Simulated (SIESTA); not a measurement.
HfPbO3 under changes of volume

One of the cells (14.351 Å³/atom); the others are scaled copies at fixed shape and fractional positions:

```xyz
5
Lattice="4.1555 0.0000 0.0000 0.0000 4.1555 0.0000 0.0000 0.0000 4.1555" Properties=species:S:1:pos:R:3 pbc="T T T"
Pb    0.0000    0.0000    0.0000
Hf    2.0777    2.0777    2.0777
O     2.0777    2.0777    0.0000
O     2.0777    0.0000    2.0777
O     0.0000    2.0777    2.0777
```

The cell comes from a database or a generator and needn't be the stable form of this composition.

- Program: SIESTA 5.4.2
- Functional: LDA
- Potentials or basis: PseudoDojo 0.4 standard (LDA files)
- Basis: DZP (energy shift 0.003 Ry; two zetas on semicore shells)
- Grid cutoff: 800 Ry
- Energy shift: 0.003 Ry
- k mesh: 5 × 5 × 5
- Occupations: fermi-dirac, width 0.05 eV
- Spin: no spin polarisation

| volume (Å³/atom) | energy over the lowest point (meV/atom) | pressure (GPa) | gap on the mesh (eV) |
| --- | --- | --- | --- |
| 13.490 | ? | ? | ? |
| 13.777 | 0.00 | -1.4 | 2.97 |
| 14.064 | 5.90 | -5.1 | 2.89 |
| 14.351 | 17.98 | -8.4 | 2.80 |
| 14.638 | 35.63 | -11.3 | 2.73 |
| 14.925 | 58.19 | -13.9 | 2.65 |
| 15.212 | 85.22 | -16.2 | 2.58 |

Q: What does the run at 13.490 Å³/atom give?

A: Energy over the lowest point 1.14 meV/atom; pressure 2.8 GPa; gap on the mesh 3.06 eV.

Worked out: A Birch-Murnaghan fit of order 3 (a polynomial in V^(-2/3)) to the other rows has its minimum at 13.67 Å³/atom, just outside them, with B0 = V·E''(V) = 192 GPa and B' = 4.3. It gives 1.02 meV/atom at 13.490 Å³/atom, against the run's 1.14, and -dE/dV = 2.7 GPa, against 2.8. A straight line through the other rows of the gap, of slope -3.95 eV per unit of ln V, extrapolates to 3.05 eV, against the run's 3.06.

Energies are extrapolated to zero smearing.

Caveats: short orbitals over semicore shells can move pressures by several GPa; spin-orbit coupling is left out, which as a rule narrows the gap of such compounds by several tenths of an eV; an odd mesh through Γ misses points on the zone boundary, where band edges often lie; the basis of atomic orbitals isn't converged, which shifts pressures, moduli and gaps.

Cost: 7 timed runs behind this (LDA single point; inputs of 5 atoms) needed 1.9 to 2.5 min of wall time each (median 2 min), on one thread of Arm Neoverse V1. Launch command of the longest: `siesta HfPbO3.fdf > HfPbO3.out 2>&1`. The hosts were shared with other jobs.
